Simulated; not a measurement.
# BaTiO3 (Pm-3m): notebook, part 2 of 2

Earlier steps stand in the parts before.

### 3 Relaxation of cell and atoms, PBEsol

input.yaml reads:

```yaml
crystal:
  lattice:
    - [4.006, 0.0, 0.0]
    - [0.0, 4.006, 0.0]
    - [0.0, 0.0, 4.006]
  atoms:
    - { symbol: Ba, position: [0.5, 0.5, 0.5] }
    - { symbol: Ti, position: [0.0, 0.0, 0.0] }
    - { symbol: O, position: [0.0, 0.0, 0.5] }
    - { symbol: O, position: [0.0, 0.5, 0.0] }
    - { symbol: O, position: [0.5, 0.0, 0.0] }
hamiltonian:
  xc: pbesol
  pseudopotentials: { kind: paw }
kpoints:
  mp_grid: { grid: [7, 7, 7] }
scf:
  occupations: { method: fermi_dirac, width: 0.05 }
output:
  forces: true
  stress: true
  eigenvalues: true
  write_density: true
  write_potential: true
  elf: true
  volumetric_format: npy
relax:
  f_tol: 0.01
  max_steps: 40
  cell: { stress_tol: 0.05 }
```

Potentials or basis: built-in PAW.

Command:

```console
$ dft run input.yaml --threads 2 --pin off --max-ram 5632MiB --backend cpu --events-out ev --progress --plain --runs-dir out
```

The program printed:

```text
Warning: RAYON_NUM_THREADS=2 ignored (pool sized by the plan → 2); use --threads N
Engine: dft, aarch64-unknown-linux-gnu
Pseudopotentials: kind: paw
Pseudopotential: Ba, paw, valence charge 10, recommended cutoff 420 eV (normal), Ba.paw
Pseudopotential: Ti, paw, valence charge 12, recommended cutoff 420 eV (normal), Ti.paw
Pseudopotential: O, paw, valence charge 6, recommended cutoff 420 eV (normal), O.paw
Functional definition: PBEsol
  exchange = pbesol_x
  correlation = pbesol_c
Crystal: 5 atoms, lattice volume = 64.288 Å³
Basis set: ecut = 420 eV, 1237 PW (Γ), exchange–correlation on 54×54×54 points (8 copies of the dense FFT grid, shifted against one another)
Bands: 25, of which v1, the nominal top of the filled ones, is band 20 counted from 1 (19 counted from 0)
Symmetry: 48 space group operations
Space group: Pm-3m (ITA 221), of the structure as read, at distance tolerance 4.0e-5 Å
k-points: 20 of 343
Non-local potential: Ba, projectors of the file, l = 0: 3, l = 1: 2, l = 2: 2, l = 3: 2
Non-local potential: Ti, projectors of the file, l = 0: 3, l = 1: 2, l = 2: 3, l = 3: 1
Non-local potential: O, projectors of the file, l = 0: 2, l = 1: 2, l = 2: 1
PAW form: soft (Blöchl's): semilocal exchange-correlation on the pseudo side does not see the compensation charge
PAW frozen core: Ba, regenerated for the run's functional, and the local potential with it (the file was generated under x = pbe(κ = 0.804, μ = 0.2195149727645171), c = pbe(β = 0.06672455060314922))
PAW frozen core: Ti, regenerated for the run's functional, and the local potential with it (the file was generated under x = pbe(κ = 0.804, μ = 0.2195149727645171), c = pbe(β = 0.06672455060314922))
PAW frozen core: O, regenerated for the run's functional, and the local potential with it (the file was generated under x = pbe(κ = 0.804, μ = 0.2195149727645171), c = pbe(β = 0.06672455060314922))
PAW one-centre angular grid: Ba, 194 points (default); XC on 64 Gauss nodes
PAW one-centre angular grid: Ti, 590 points (default); XC on 64 Gauss nodes
PAW one-centre angular grid: O, 110 points (default); XC on 64 Gauss nodes
Initial density: superposition of atomic densities (neutral atoms: chi_scale 0, normalization atom), corrected by the library's trained network
Initial wavefunctions: pseudopotential atomic-orbital guess
Functional: x = pbesol(κ = 0.804, μ = 0.12345679012345678), c = pbesol(β = 0.046)
SCF iter   1: F=—  HF=-10027.471655 eV  |F-HF|=—  |Δ(HF+E_count)|=         —  Δρ=1.71e-2  dr2=1.63e-1  ethr=1.77e-3  ⟨swp⟩=6.2  Hψ=2483  notcnv=0
preconditioner: auto → Resta (q_TF=auto, 2.521 Å⁻¹)  ε∞=6.0  [insulator: Δε(μ)=1.633 eV  Ē_g=11.766 eV  σ=0.050 eV  W_gap=1.00  n_scr=18 (ndim 8)  ℏωp=26.2 eV  f_vac=0.000  D(μ)=0.00/eV (n_scr^D=0)  ε∞_Penn≈6.0]
[... 77 lines left out ...]
Internal energy: -10027.462785 eV  (E = F + TS)
E sigma→0 (E₀):  -10027.462785 eV
Fermi energy:    11.425175 eV
--- Per-component energies (eV) ---
  E_band       = -129.619691
  E_kinetic    = 969.244034
  E_local      = -2060.397720  (includes V_loc(G=0)·N_el)
  E_nonlocal   = 206.958962
  E_hartree    = 804.002949
  E_xc         = -486.767182
  E_vxc        = -543.793236  (∫ρ·V_xc dr)
  E_paw        = -6616.852715  (= ΣΔE_a)
  E_vpaw       = -309.645123  (= ΣTr[D̂ρ^β])
  E_aug_tail   = 0.007472  (compensation charges beyond the density's cutoff)
  E_ewald      = -2844.055266
  E_core_change = 0.396681  (= ΣΔE_core)
  E_smearing   = -0.000000  (= −TS)
  E_closure    = -0.000000  (closes the sum)
  Σ components = -10027.462785   (vs F -10027.462785, Δ=0.00e0)
--- Forces (eV/Å), atoms counted from 1 ---
  atom   1  Ba    -0.00000000     0.00000000    -0.00000000
  atom   2  Ti    -0.00000000     0.00000000    -0.00000000
  atom   3  O      0.00000000     0.00000000     0.00000000
  atom   4  O      0.00000000    -0.00000000     0.00000000
  atom   5  O      0.00000000    -0.00000000     0.00000000
  max |Σ_I F_I| component: 2.76e-30 eV/Å
--- Stress (GPa, compression-positive) ---
       -0.005647      -0.000000       0.000000
       -0.000000      -0.005647       0.000000
        0.000000       0.000000      -0.005647
  P = ⅓ Tr σ = -0.0056 GPa (-0.056 kbar)
--- Band table (eV; the first three rows and the last of 20) ---
  k-point 0: bands = ["-45.6597", "-22.0108", "-22.0108", "-22.0108", "-14.0131", "-6.3077", "-5.6322", "-5.6322", "0.7816", "0.7816", "0.7816", "8.2461", "8.2461", "8.2461", "9.3390", "9.3390", "9.3390", "10.4317", "10.4317", "10.4317", "12.3252", "12.3252", "12.3252", "14.6886", "14.6886"]
  k-point 1: bands = ["-45.6596", "-22.0222", "-22.0104", "-22.0104", "-13.9868", "-6.3273", "-5.6253", "-5.6095", "0.8166", "0.8166", "0.8742", "7.8964", "8.1804", "8.1804", "9.1162", "9.1162", "9.1620", "9.9224", "10.2802", "10.2802", "12.3510", "12.7492", "12.7492", "14.6908", "15.2397"]
  k-point 2: bands = ["-45.6591", "-22.0477", "-22.0093", "-22.0093", "-13.9265", "-6.4447", "-5.6097", "-5.4690", "0.8979", "0.8979", "1.0791", "7.1305", "7.9622", "7.9622", "8.7978", "8.7978", "8.8119", "9.1077", "10.0245", "10.0245", "12.4106", "13.5338", "13.5338", "14.6939", "16.1370"]
  k-point 19: bands = ["-45.6569", "-22.0611", "-22.0610", "-22.0610", "-13.7154", "-5.4625", "-5.3750", "-5.3750", "0.0498", "0.0498", "0.1728", "6.0851", "6.6871", "6.6871", "7.9599", "8.1572", "8.1572", "10.3640", "10.3640", "10.4439", "14.7882", "14.7882", "14.7891", "17.6063", "17.6063"]
--- Relaxed structure (4 steps of the walk, 4 accepted, 2 SCFs on fresh bases) ---
  F+E_penalty+E_count = -10027.46278519 eV   max|allowed force component| = 2.603e-30 eV/Å   (the final SCF, on the basis selected at the relaxed cell)
  cell:  # Å, volume = 62.5647 Å³
    - [3.9698719592596032, -2.4411099352076168e-34, 3.209883240645393e-35]
    - [-1.7991332870785383e-34, 3.9698719592596032, 0.0]
    - [-3.2098832406453934e-35, 0.0, 3.9698719592596032]
  atoms:
    - { symbol: Ba, position: [0.5, 0.5, 0.5] }
    - { symbol: Ti, position: [-1.0416495788409712e-35, 3.0047584005046635e-36, 3.0047584005017945e-37] }
    - { symbol: O, position: [-1.0416495788408914e-35, 3.505551467258682e-36, 0.5] }
    - { symbol: O, position: [-8.41332352140536e-36, 0.5, 3.0047584004915465e-37] }
    - { symbol: O, position: [0.5, 3.0047584005075133e-36, 3.004758400492694e-37] }
```

rho_z.tsv:

```text
# z_ang	rho[e/angstrom^3]
# format = dft-planar-average/11
# lattice	3.969871959	-0.000000000	0.000000000
# lattice	-0.000000000	3.969871959	0.000000000
# lattice	-0.000000000	0.000000000	3.969871959
# sites	5
# site	56	1.984935980	1.984935980	1.984935980
# site	22	-0.000000000	0.000000000	0.000000000
# site	8	-0.000000000	0.000000000	1.984935980
# site	8	-0.000000000	1.984935980	0.000000000
# site	8	1.984935980	-0.000000000	0.000000000
0.000000	1.567092e0
0.147032	1.458813e0
0.294065	1.167029e0
0.441097	7.986958e-1
0.588129	4.908354e-1
0.735161	3.095542e-1
[... 19 lines left out ...]
3.675807	1.167029e0
3.822840	1.458813e0
```

It took 9.6 s on 2 threads of Arm Neoverse V1, shared host; peak memory 0.37 GiB.

Results:

| Quantity | Value |
| --- | --- |
| Free energy | -10027.4628 eV |
| Relaxed volume | 12.51 Å³/atom |
| Relaxed cell | a = 3.970 Å, b = 3.970 Å, c = 3.970 Å, α = 90.00°, β = 90.00°, γ = 90.00° |
| Space group after relaxing (to 0.05 Å) | Pm-3m (No. 221) |
| Energy gained by relaxing | 5.1 meV/atom |
| Ionic steps | 6 |
| Pressure after relaxing | 0.0 GPa |
| Band gap on the k mesh | 1.88 eV, indirect (least direct gap 1.89 eV) |

The path:
```tsv
step	energy change (eV)	largest force (eV/Å)	volume (Å³)
1	0.0000	0.0000	64.29
2	-0.0312	0.0000	62.46
3	-0.0308	0.0000	62.63
4	-0.0256	0.0000	62.63
5	-0.0258	0.0000	62.56
6	-0.0257	0.0000	62.56
```

Final structure:
```
Ba Ti O
1.0
     3.96987    0.00000    0.00000
     0.00000    3.96987    0.00000
     0.00000    0.00000    3.96987
Ba Ti O
1 1 3
Direct
  0.50000 0.50000 0.50000
  0.00000 0.00000 0.00000
  0.00000 0.00000 0.50000
  0.00000 0.50000 0.00000
  0.50000 0.00000 0.00000
```

Levels at points of the mesh, in eV from the valence-band top:
| k point | band 17 | band 18 | band 19 | band 20 | band 21 | band 22 | band 23 | band 24 |
| --- | --- | --- | --- | --- | --- | --- | --- | --- |
| (0.00, 0.00, 0.00) | -1.10 | -0.01 | -0.01 | -0.01 | 1.88 | 1.88 | 1.88 | 4.24 |

Caveat: odd divisions of the mesh miss points on the zone boundary, where band edges often lie, so the gap on the mesh can be too wide; the plane-wave basis is chosen anew once the cell has moved, so the energies of steps on either side of that aren't comparable; the pressure holds a Pulay correction of +0.6 GPa for the finite cutoff; spin-orbit coupling is left out, which moves the levels of the heavy elements; the PAW data sets come from PBE, with cores solved anew for the run's functional, which leaves a small shift of forces and pressure. A k mesh can miss the band edges.
